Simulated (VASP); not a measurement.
A run of VASP 6.6.1 is set up as follows.

The input INCAR:

```
PREC     = Accurate       # precision mode
ENCUT    = 520            # plane-wave cutoff, eV
EDIFF    = 1E-7           # SCF threshold, eV
ISMEAR   = -1             # smearing method
SIGMA    = 0.05           # smearing width, eV
LREAL    = False          # projectors in reciprocal space
LASPH    = True           # aspherical terms in the spheres
NELM     = 80             # most SCF steps
ALGO     = Normal         # electronic algorithm
ISIF     = 2              # what is computed and relaxed
LWAVE    = False          # write WAVECAR
LCHARG   = False          # write CHGCAR
GGA      = PE             # functional
NBANDS   = 48             # bands
```

The input KPOINTS:

```
Automatic mesh
0
Gamma
  5 5 5
```

POSCAR

```
MgCd3
1.0
    6.2335000000      0.0000000000      0.0000000000
   -3.1167500000      5.3983693545      0.0000000000
    0.0000000000      0.0000000000      5.0449000000
Cd Mg
6 2
Direct
    0.6734360000      0.8285460000      0.7557320000
    0.8390340000      0.1692550000      0.2466750000
    0.1647870000      0.3304210000      0.7410610000
    0.3249610000      0.1700380000      0.2498780000
    0.1658240000      0.8298420000      0.7540100000
    0.8263890000      0.6665110000      0.2567730000
    0.6622030000      0.3275040000      0.7497210000
    0.3380600000      0.6663690000      0.2604000000
```

Potentials or basis: VASP PAW PBE potentials, release 64 (Cd, Mg).

Launch:

```sh
$ cat potpaw_PBE.64/Cd/POTCAR potpaw_PBE.64/Mg/POTCAR > POTCAR
$ mpirun -np 1 vasp_std > vasp.out
```

Task: Predict the largest force.

Result: 0.321 eV/Å.

Task: Predict the pressure.

Result: 1.9 GPa.

Stress tensor (GPa, compression positive):
```
 1.16  0.05  0.00
 0.05  0.96 -0.07
 0.00 -0.07  3.52
```

The PBE single point behind this (8 atoms in its input) took 4.6 min (wall time) on one MPI rank of Intel Xeon Platinum 8375C (Ice Lake). The host was shared, so the time is rough.
